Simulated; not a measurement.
The system is MnBr2.

```
Br Mn
1.0
     1.93725    1.11847    6.60320
    -1.93725    1.11847    6.60320
     0.00000   -2.23694    6.60320
Br Mn
2 1
Cartesian
  0.0000 0.0000 5.0988
  0.0000 0.0000 14.7108
  0.0000 0.0000 0.0000
```

The cell comes from a database or a generator and needn't be the stable form of this composition.

Base run:

| Property | Result |
| --- | --- |
| Program | unnamed code |
| Functional | r2SCAN |
| Potentials or basis | built-in PAW |
| Cutoff | 500 eV (not typed: the program's choice for these potentials) |
| k mesh | 8 × 8 × 8 |
| Occupations | fermi-dirac, width 0.05 eV |
| Spin | collinear spin, ferromagnetic start |
| Starting moments | [0.0, 0.0, 4.0] μB |
| Hubbard terms | Mn d U = 5 eV |

Its results: band gap on the k mesh 4.14 eV, indirect (least direct gap 4.19 eV); pressure 1.7 GPa; net moment 5.00 μB per cell; site moments Br +0.03; Mn +4.64 μB; largest force 0.265 eV/Å.

Q: The run is repeated on the same cell with these changes: hubbard terms from Mn d U = 5 eV to Mn d U = 8 eV. What comes out?

A: Band gap on the k mesh 4.25 eV, indirect (least direct gap 4.30 eV); pressure 2.5 GPa; net moment 5.00 μB per cell; site moments Br +0.01; Mn +4.68 μB; largest force 0.394 eV/Å.

Caveats: the magnetic or orbital state may not be the lowest; the PAW data sets come from PBE, with cores solved anew for the run's functional, which leaves a small shift of forces and pressure.

Cost: of two timed runs behind this (r2SCAN+U band structure; inputs of 3 atoms), the shorter took 32 s of wall time and the longer 34 s, on 2 threads of Intel Xeon Platinum 8259CL (Skylake/Cascade Lake). Launch command: `dft run input.yaml --threads 2 --pin off --max-ram 5632MiB --backend cpu --events-out ev --progress --plain --runs-dir out`. The hosts were shared, and the program was a development build.
